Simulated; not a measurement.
Input and command of a calculation (plane waves; scalar-relativistic PAW potentials unless the input names others):

```yaml
crystal:
  lattice:
    - [3.1919267632, 0.0, 0.0]
    - [0.0, 3.1919267632, 0.0]
    - [0.0, 0.0, 3.1919267632]
  atoms:
    - { symbol: Mo, position: [0.0, 0.0, 0.0] }
    - { symbol: Mo, position: [0.5, 0.5, 0.5] }
basis:
  ecutwfc: 420
kpoints:
  mp_grid: { grid: [16, 16, 16] }
hamiltonian:
  xc: pbesol
scf:
  occupations: { method: methfessel_paxton, width: 2.0 }
  max_iter: 60
output:
  forces: true
  eigenvalues: true
  stress: true
```

```bash
dft run input.yaml --threads 1 --pin off --max-ram 2560MiB --backend cpu --events-out ev --progress --plain --runs-dir out
```

Abridged log:
```
band count auto-derived: 22 (N_el = 28.0; filled up to band 14; 18 by the electrons, moments and atoms)
Pseudopotentials: kind: paw
Pseudopotential: Mo, paw, valence charge 14, recommended cutoff 420 eV (normal)
Functional definition: PBEsol
Crystal: 2 atoms, lattice volume = 32.521 Å³
Basis set: ecut = 420 eV, 619 PW (Γ), exchange–correlation on 48×48×48 points (8 copies of the dense FFT grid, shifted against one another)
Bands: 22, of which v1, the nominal top of the filled ones, is band 14 counted from 1 (13 counted from 0)
Symmetry: 96 space group operations
Space group: Im-3m (ITA 229), of the structure as read, at distance tolerance 3.2e-5 Å
k-points: 165 of 4096
Initial density: superposition of atomic densities (neutral atoms: chi_scale 0, normalization atom), corrected by the library's trained network
Initial wavefunctions: pseudopotential atomic-orbital guess
Functional: x = pbesol(κ = 0.804, μ = 0.12345679), c = pbesol(β = 0.046)
SCF iter   1: F=—  HF=-9794.535674 eV  |F-HF|=—  |Δ(HF+E_count)|=         —  Δρ=5.13e-3  dr2=6.08e-3  ethr=1.77e-3  ⟨swp⟩=4.4  Hψ=15190  notcnv=0
SCF iter   2: F=—  HF=-9794.533981 eV  |F-HF|=—  |Δ(HF+E_count)|=   1.69e-3  S|Δr|=    0.00e0  Δρ=2.78e-3  dr2=1.73e-3  ethr=2.17e-5  ⟨swp⟩=1.7  Hψ=6035  notcnv=0
SCF iter   3: F=—  HF=-9794.533459 eV  |F-HF|=—  |Δ(HF+E_count)|=   5.22e-4  S|Δr|=    0.00e0  Δρ=2.28e-4  dr2=1.41e-5  ethr=6.18e-6  ⟨swp⟩=2.1  Hψ=4621  notcnv=0
SCF iter   4: F=—  HF=-9794.533450 eV  |F-HF|=—  |Δ(HF+E_count)|=   8.13e-6  S|Δr|=    0.00e0  Δρ=3.05e-5  dr2=6.97e-8  ethr=3.57e-10  ⟨swp⟩=4.1  Hψ=18293  notcnv=0
SCF iter   5: F=-9794.533451 eV  HF=-9794.533451 eV  |F-HF|=4.89e-9  |Δ(HF+E_count)|=   2.81e-7  S|Δr|=    0.00e0  Δρ=5.91e-6  dr2=8.22e-9  ethr=2.49e-10  ⟨swp⟩=3.5  Hψ=9691  notcnv=0
SCF 1 converged in 5 iterations: F = -9794.533451 eV  dr2 = 8.22e-9
SCF converged after 5 iterations
Stability not checked: this state was not tested for a lower state beside it, because cold or Methfessel-Paxton smearing, or corrected tetrahedra, fill the levels in a way that the test cannot read (fill_not_monotonic; see scf.lower_state_search)
Free energy (F): -9794.533451 eV
Harris-Foulkes:  -9794.533451 eV  (|F-HF|=4.89e-9)
Internal energy: -9795.080971 eV  (E = F + TS)
E sigma→0 (E₀):  -9794.670331 eV
Entropy (-TS):   0.547521 eV (273.760 meV/atom)
Fermi energy:    19.878606 eV
Step filling:    the computed levels leave a gap of 0.0023 eV = 0.0 smearing widths at the electron count; against every level under it full and every level over it empty, smearing changes F+E_penalty+E_count by +314.993 meV and its σ→0 estimate by +178.113 meV
--- Forces (eV/Å), atoms counted from 1 ---
  atom   1  Mo     0.00000000     0.00000000     0.00000000
  atom   2  Mo     0.00000000     0.00000000     0.00000000
--- Stress (GPa, compression-positive) ---
      -17.422638       0.000000       0.000000
        0.000000     -17.422638       0.000000
        0.000000       0.000000     -17.422638
  P = ⅓ Tr σ = -17.4226 GPa (-174.226 kbar)
```

Q: What should be changed?

A: The fault is a smearing of electronvolts (scf.occupations: {"method": "gaussian", "width": 0.1} → {"method": "methfessel_paxton", "width": 2.0}, the first being the value of the sound run). Setting it back cures it. The run converged all the same, with an energy at zero smearing 89.05 meV/atom above the reference's, pressure -17.42 GPa, largest force 0.000 eV/Å, no gap on the mesh, so convergence alone doesn't show that an input is right. A reference run from the same start on usual settings converged with pressure -14.64 GPa, largest force 0.000 eV/Å, no gap on the mesh.

Time: 2.6 s on 1 thread of Intel(R) Xeon(R) 6975P-C (Granite Rapids) (shared host), peak memory 0.42 GiB.